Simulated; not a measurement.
**Band structure of CaI$_{2}$**

```xyz
3
Lattice="4.5290 0.0000 0.0000 -2.2645 3.9222 0.0000 0.0000 0.0000 7.2098" Properties=species:S:1:pos:R:3 pbc="T T T"
Ca    0.0000    0.0000    0.0000
I     0.0000    2.6148    1.7614
I     2.2645    1.3074    5.4485
```

Atom numbers follow the list: Ca1, I2, I3.

Structure from Materials Project entry mp-30031 (possibly hypothetical), not relaxed further.

Spin–orbit coupling is left out, though it moves levels of the heavy atoms by tenths of an eV or more.

Method: DFT, r2SCAN, all-electron LAPW, scalar-relativistic.

Numerical set-up: a Γ-centred 6×6×4 k mesh, Fermi–Dirac smearing of 0.01 eV, basis error target 1 meV/atom, no spin polarisation.

Points in fractions of the reciprocal vectors of this cell: Γ (0, 0, 0), M (0.5, 0, 0), K (0.333, 0.333, 0), A (0, 0, 0.5), L (0.5, 0, 0.5), H (0.333, 0.333, 0.5). The path joins them by straight lines in the order Γ–M–K–Γ–A–L–H–A–L; legs that retrace an earlier one aren't tabulated. Energies are in eV from the top of the valence band.

List the levels at M between -20 and 5.5 eV.

-11.26, -11.22, -2.37, -1.78, -1.23, -0.97, -0.90, -0.78, 4.13.

List the levels at Γ between -20 and 5.5 eV.

-11.67, -11.21, -2.42, -0.89 (×2), -0.18 (×2), 0.00, 4.88, 4.99 (×2), 5.27.

List the levels at K between -20 and 5.5 eV.

-11.21 (×2), -2.06, -1.68 (×2), -1.11, -1.05 (×2), 5.12, 5.49 (×2).

What is the band gap?

4.13 eV, indirect from Γ to M (0.5, 0, 0).

Kohn–Sham gaps of semilocal functionals usually fall short of measured ones.

Run time: the run behind this (3 atoms in its input) took 30 s (wall time) on one thread (processor not recorded). Command: `dft run input.yaml --threads 1 --pin off --max-ram 3072MiB --backend cpu --events-out ev --progress --plain --runs-dir out`. The program was a development build.
